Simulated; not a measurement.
Cu2SnS3: relaxation

Run with:

```bash
dft run input.yaml --threads 2 --pin off --max-ram 3584MiB --backend cpu --events-out ev --progress --plain --runs-dir out
```

Input:

```yaml
crystal:
  lattice:
    - [3.31315187, 5.74535294, 0.0]
    - [3.31315187, -5.74535294, 0.0]
    - [2.20388094, 0.0, -6.2617425]
  atoms:
    - { symbol: Cu, position: [0.243, 0.7304, 0.5016] }
    - { symbol: Cu, position: [0.7304, 0.243, 0.0016] }
    - { symbol: Cu, position: [0.3872, 0.5622, 0.0181] }
    - { symbol: Cu, position: [0.5622, 0.3872, 0.5181] }
    - { symbol: S, position: [0.7767, 0.9323, 0.8877] }
    - { symbol: S, position: [0.9323, 0.7767, 0.3877] }
    - { symbol: S, position: [0.5968, 0.121, 0.3821] }
    - { symbol: S, position: [0.121, 0.5968, 0.8821] }
    - { symbol: S, position: [0.4684, 0.2874, 0.8815] }
    - { symbol: S, position: [0.2874, 0.4684, 0.3815] }
    - { symbol: Sn, position: [0.0898, 0.9102, 0.0] }
    - { symbol: Sn, position: [0.9102, 0.0898, 0.5] }
  symmetry: { tolerance: 0.0003 }
kpoints:
  mp_grid: { grid: [4, 4, 4], shift: [0, 0, 0] }
magnetization:
  spin_polarized: false
scf:
  occupations: { method: gaussian, width: 0.0397 }
  lower_state_search: "off"
hamiltonian:
  pseudopotentials: { kind: paw }
  xc: r2scan
basis:
  ecutwfc: 500
  fft_grid_basis: typed
relax:
  max_steps: 60
  cell: { p_target: 0.0 }
output:
  forces: true
  stress: true
  eigenvalues: true
  populations: true
  elf: true
  write_potential: true
  volumetric_format: npy
  dos:
    e_range: [-12, 8]
    de: 0.05
    projected: { site_lists: { Cu: [Cu], S: [S], Sn: [Sn] } }
  bader: false
checkpoint:
  read: saved_state
```

Origin of the cell: a database entry, scaled a little.

The saved state is a converged single point of the same cell.

Steps («new basis» is an SCF on plane waves selected anew at the same cell):

| step | ΔF (meV/atom) | max force component (eV/Å) | P (GPa) | volume (Å³) | SCF iterations | step was |
| --- | --- | --- | --- | --- | --- | --- |
| 1 | 0.0 | 1.159 | 2.10 | 238.39 | 8 | accepted |
| 2 | -27.1 | 0.572 | -0.14 | 242.20 | 9 | accepted |
| 3 | -35.8 | 0.184 | 0.09 | 239.77 | 9 | accepted |
| 4 | -37.5 | 0.109 | -0.01 | 239.88 | 8 | accepted |
| 5 | -37.8 | 0.046 | 0.07 | 239.57 | 8 | accepted |
| 6 | -37.9 | 0.008 | 0.01 | 239.77 | 8 | accepted |
| 7 | -37.9 | 0.008 | 0.01 | 239.77 | 8 | new basis |

Before:

Space group Cc (No. 9); the run's cell has a = 6.632 Å, b = 6.632 Å, c = 6.638 Å, α = 80.45°, β = 80.45°, γ = 120.06°. Shortest distances: Cu–S 2.15 Å, S–Sn 2.36 Å.

After:

Space group Cc (No. 9); the run's cell has a = 6.642 Å, b = 6.642 Å, c = 6.663 Å, α = 80.31°, β = 80.31°, γ = 119.99°. Shortest distances: Cu–S 2.29 Å, S–Sn 2.41 Å.

```xyz
12
Lattice="3.3217 5.7519 -0.0088 3.3217 -5.7519 -0.0088 2.2263 0.0000 -6.2806" Properties=species:S:1:pos:R:3 pbc="T T T"
Cu    4.3831   -2.8494   -3.2290
Cu    3.2700    2.8494   -0.0887
Cu    3.2048   -0.9399   -0.0846
Cu    4.3180    0.9399   -3.2249
S     7.6356   -1.0412   -5.6411
S     6.5225    1.0412   -2.5008
S     3.1914    2.7536   -2.3757
S     4.3045   -2.7536   -5.5160
S     4.5052    0.9716   -5.5151
S     3.3921   -0.9716   -2.3748
Sn    3.3067   -4.6843    0.0162
Sn    4.4198    4.6843   -3.1241
```

```yaml
Free_energy_lowered_by: 37.9 meV/atom
Volume_change: 0.58 %
Final_pressure: 0.01 GPa
Relaxation_steps_listed: 7
Formation_energy_elements_under_the_same_functional_gases_as_molecules_uncorrected: -0.422 eV/atom
```

Caveats: the relaxation held the start's symmetry, so the end may be a saddle point.

Time: 16 min on 2 threads of Arm Neoverse N1, with other jobs on the host, peak memory 1.2 GiB, from a saved density.
